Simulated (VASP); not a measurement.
# CaF2 (Fluorite) (Fm-3m) in VASP: further runs, part 2 of 2

VASP 6.6.1.

## (3) Single point, PBE (supercell [3, 3, 4], atoms moved at random, drawn with an rms of 0.05 Å)

INCAR reads:

```
SYSTEM = CaF2
PREC     = Accurate       ! precision mode
ENCUT    = 450            ! plane-wave cutoff, eV
EDIFF    = 1E-5           ! SCF threshold, eV
ISMEAR   = 0              ! smearing method
SIGMA    = 0.05           ! smearing width, eV
LREAL    = Auto         
LASPH    = .TRUE.         ! aspherical terms in the spheres
NELM     = 60             ! most SCF steps
ALGO     = Normal         ! electronic algorithm
ISIF     = 2              ! what is computed and relaxed
LWAVE    = .FALSE.        ! write WAVECAR
LCHARG   = .FALSE.        ! write CHGCAR
GGA      = PE             ! functional
NBANDS   = 492            ! bands
NSIM     = 16           
LUSENCCL = .FALSE.
```

KPOINTS reads:

```
Automatic mesh
0
G
  2 2 2
  0 0 0
```

POSCAR reads:

```
CaF2
1.0
    0.0000000000      8.1930000000      8.1930000000
    8.1930000000      0.0000000000      8.1930000000
   10.9240000000     10.9240000000      0.0000000000
Ca F
36 72
Direct
    0.0014770000     -0.0002670000      0.0011490000
    0.0048610000     -0.0032260000      0.2488410000
    0.0027140000     -0.0013800000      0.4995600000
    0.0005140000      0.0014870000      0.7496920000
    0.0001670000      0.3314010000     -0.0005730000
   -0.0015590000      0.3338220000      0.2512780000
[... 100 lines left out ...]
    0.7554530000      0.7442500000      0.5622330000
    0.7488080000      0.7497840000      0.8108990000
```

Potentials or basis: VASP PAW PBE potentials, release 64 (Ca_sv, F).

On the command line:

```console
$ cat potpaw_PBE.64/Ca_sv/POTCAR potpaw_PBE.64/F/POTCAR > POTCAR
$ mpirun -np 1 vasp_std > vasp.out
```

It converged, with:

```
Free energy            : -623.4704 eV
Largest force          : 0.780 eV/Å
Band gap on the k mesh : 7.18 eV
```

Forces in eV/Å, atoms in the order of the input:
```
Ca  -0.165 -0.358 -0.311
Ca   0.218 -0.160 -0.258
Ca   0.236 -0.043 -0.234
Ca   0.039 -0.132 -0.154
Ca   0.213 -0.037  0.109
Ca   0.140 -0.235  0.013
Ca   0.439  0.193 -0.111
Ca   0.112 -0.625 -0.146
Ca   0.685  0.371  0.027
Ca   0.076 -0.254 -0.339
Ca  -0.456  0.450 -0.034
Ca  -0.388 -0.427 -0.224
Ca   0.113  0.362  0.157
Ca  -0.193  0.267  0.069
Ca   0.076  0.263 -0.137
Ca  -0.168 -0.265  0.045
Ca  -0.147 -0.270 -0.095
Ca   0.379 -0.184  0.000
Ca  -0.120  0.219 -0.429
Ca   0.144  0.096 -0.044
Ca   0.128 -0.141  0.039
Ca   0.274  0.229 -0.137
Ca  -0.138  0.058  0.267
Ca  -0.201 -0.311  0.182
Ca  -0.023 -0.054 -0.087
Ca  -0.286  0.099  0.275
Ca   0.216  0.009 -0.215
Ca  -0.177  0.343  0.175
Ca  -0.394 -0.149  0.238
Ca   0.069  0.110 -0.188
Ca  -0.024 -0.039 -0.019
Ca  -0.009 -0.193  0.609
Ca   0.073 -0.051  0.324
Ca  -0.054  0.075 -0.245
Ca  -0.114 -0.018 -0.327
Ca  -0.289  0.374  0.308
F   -0.207 -0.001  0.116
F   -0.157 -0.042 -0.159
F    0.006  0.058  0.046
F   -0.123  0.124 -0.181
F   -0.467  0.366  0.262
F   -0.087 -0.417  0.147
F    0.287 -0.050  0.009
F    0.249  0.066 -0.096
F    0.010 -0.077  0.046
F    0.107 -0.007  0.165
F   -0.074  0.210  0.131
F   -0.252  0.001 -0.008
F   -0.108  0.008 -0.037
F   -0.017 -0.018  0.177
F    0.043  0.145  0.011
F    0.313  0.151 -0.270
F    0.153 -0.077  0.243
F   -0.047 -0.104 -0.027
F    0.173 -0.060 -0.212
F    0.033 -0.316 -0.242
F    0.171 -0.148 -0.058
F    0.035 -0.031 -0.018
F    0.240 -0.278 -0.024
F    0.159 -0.284 -0.372
F   -0.238  0.045  0.190
F   -0.455 -0.130 -0.014
F    0.126 -0.074  0.108
F   -0.038  0.157 -0.337
F   -0.279  0.334  0.034
F    0.181 -0.251  0.069
F    0.055  0.231 -0.170
F   -0.381  0.033 -0.214
F    0.241  0.081  0.216
F   -0.354  0.115  0.204
F   -0.056  0.037  0.021
F   -0.020  0.166  0.233
F    0.148  0.084  0.040
F    0.040 -0.007 -0.154
F   -0.145  0.007  0.163
F    0.108  0.336 -0.127
F    0.139  0.108 -0.113
F   -0.198 -0.056  0.167
F   -0.039 -0.040  0.123
F    0.087  0.089  0.217
F   -0.143 -0.021  0.047
F    0.380 -0.162  0.167
F    0.363 -0.109  0.145
F   -0.193  0.038  0.095
F   -0.001  0.024 -0.091
F    0.023  0.044 -0.124
F   -0.079  0.038 -0.018
F   -0.129  0.219  0.037
F    0.055  0.268 -0.034
F   -0.076 -0.254  0.125
F    0.065  0.088  0.319
F   -0.435  0.170  0.029
F   -0.103 -0.084  0.172
F   -0.155 -0.182  0.006
F    0.096 -0.068  0.144
F    0.124  0.024  0.008
F    0.320  0.085  0.188
F   -0.285 -0.065 -0.121
F    0.070 -0.057  0.069
F   -0.145 -0.330 -0.053
F    0.019  0.171  0.040
F    0.135  0.034  0.015
F   -0.097  0.050 -0.125
F   -0.088  0.121 -0.216
F    0.092 -0.001 -0.162
F    0.140  0.215 -0.016
F    0.240 -0.414 -0.019
F    0.157  0.103 -0.035
```

Levels at points of the mesh, in eV from the valence-band top:
| k point | band 428 | band 429 | band 430 | band 431 | band 432 | band 433 | band 434 | band 435 | band 436 | band 437 |
| --- | --- | --- | --- | --- | --- | --- | --- | --- | --- | --- |
| (0.00, 0.00, 0.00) | -0.16 | -0.13 | -0.10 | -0.06 | -0.06 | 7.18 | 8.12 | 8.16 | 8.17 | 8.20 |
| (0.50, 0.00, 0.00) | -0.12 | -0.09 | -0.07 | -0.03 | -0.01 | 7.80 | 7.89 | 7.99 | 8.14 | 8.17 |
| (0.00, 0.50, 0.00) | -0.13 | -0.09 | -0.06 | -0.05 | 0.00 | 7.80 | 7.88 | 8.00 | 8.12 | 8.17 |
| (0.50, 0.50, 0.00) | -0.15 | -0.12 | -0.09 | -0.05 | 0.00 | 7.99 | 8.00 | 8.05 | 8.13 | 8.16 |
| (0.00, 0.00, 0.50) | -0.15 | -0.14 | -0.09 | -0.08 | -0.05 | 7.52 | 7.64 | 8.12 | 8.17 | 8.18 |
| (0.50, 0.00, 0.50) | -0.13 | -0.09 | -0.07 | -0.05 | -0.04 | 7.86 | 7.92 | 8.05 | 8.13 | 8.14 |
| (0.00, 0.50, 0.50) | -0.13 | -0.12 | -0.08 | -0.04 | -0.03 | 7.86 | 7.92 | 8.06 | 8.10 | 8.16 |
| (0.50, 0.50, 0.50) | -0.11 | -0.10 | -0.05 | -0.04 | -0.03 | 7.77 | 7.80 | 8.04 | 8.13 | 8.15 |

## (4) Single point, PBE

INCAR reads:

```
SYSTEM = CaF2
  PREC = Accurate
  ENCUT = 450
  EDIFF = 1E-7
  ISMEAR = 0
  SIGMA = 0.02
  LREAL = .False.
  LASPH = .True.
  NELM = 100
  ALGO = Fast
  ISIF = 2
  LWAVE = .False.
  LCHARG = .True.
  GGA = PE
  LELF = .True.
  LVHAR = .True.
  NBANDS = 19
```

KPOINTS reads:

```
regular mesh
0
Gamma
  4 4 4
  0 0 0
```

POSCAR reads:

```
CaF2
1.0
    0.0000000000      2.7310000000      2.7310000000
    2.7310000000      0.0000000000      2.7310000000
    2.7310000000      2.7310000000      0.0000000000
Ca F
1 2
Direct
    0.0000000000      0.0000000000      0.0000000000
    0.7500000000      0.7500000000      0.7500000000
    0.2500000000      0.2500000000      0.2500000000
```

Potentials or basis: VASP PAW PBE potentials, release 64 (Ca_sv_GW, F_GW).

On the command line:

```console
$ cat potpaw_PBE.64/Ca_sv_GW/POTCAR potpaw_PBE.64/F_GW/POTCAR > POTCAR
$ mpirun -np 1 vasp_std > vasp.out
```

Hardware: 1 thread of Intel Xeon 6975P-C (Granite Rapids), shared host.

The run converged, but a check on its numbers failed (symmetry, net force, bounds or a known fault of this set-up), so they aren't taken as properties of the crystal.

Caveat: the k mesh is coarse (spacing up to 0.50 Å⁻¹), so the values aren't converged; the cutoff lies under the usual one of these potentials, so the numbers hold a large basis-set error.
